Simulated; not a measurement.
**SeBr: reading a single point**

```
Br Se
1.0
   -14.24168    0.00000    0.00000
     0.00000   -3.41339    2.68708
     0.00000    3.41339    2.68708
Br Se
4 4
Direct
  0.83361 0.93890 0.06110
  0.16639 0.06110 0.93890
  0.66639 0.43890 0.56110
  0.33361 0.56110 0.43890
  0.94816 0.18490 0.44030
  0.05184 0.44030 0.18490
  0.55184 0.68490 0.94030
  0.44816 0.94030 0.68490
```

Level: r2SCAN, no spin polarisation; 500 eV; 2×6×6 Γ-centred mesh; fermi-dirac occupations (width 0.1 eV); the program, fixed geometry.

**Forces.** The largest is on Se6 (and as large on other atoms): 0.42 eV/Å, components (0.28, 0.32, 0.02). It makes 3° with the line to a nearest neighbour, Se5 at 2.28 Å, pointing towards it.
**Electronic structure.** The gap is 1.86 eV, indirect (the least direct gap found is 1.97 eV).
**Contacts.** Se–Se at 2.28 Å: least valence density 0.77 e/Å³ and ELF 0.71 there, a shared, covalent-like contact. These are pseudo-fields; inside the PAW spheres they differ from the all-electron ones.
**Band edges.** Within 0.7 eV of the edges, the states project mainly on Se p (52 %) and Br p (46 %) below the gap and on Se p (54 %) and Br p (37 %) above it.
**Stress.** The pressure is -0.2 GPa (compression positive), so with the atoms held at these fractions the cell is close to zero pressure.
**Formation energy.** -0.10 eV an atom against the elements' usual phases (free molecules for gases, crystals otherwise, with no correction for O₂ or N₂), so it is bound against them; other compounds may still compete. Relaxing would lower it.
**Charges.** Bader charges in e: Se +0.22, Br -0.22. In the mean Se gives up most and Br takes most.

Origin: a database entry at a rescaled volume.

Timing: the run behind this (8 atoms in its input) took 4.4 min of wall time on one thread (processor not recorded). The program was a development build.
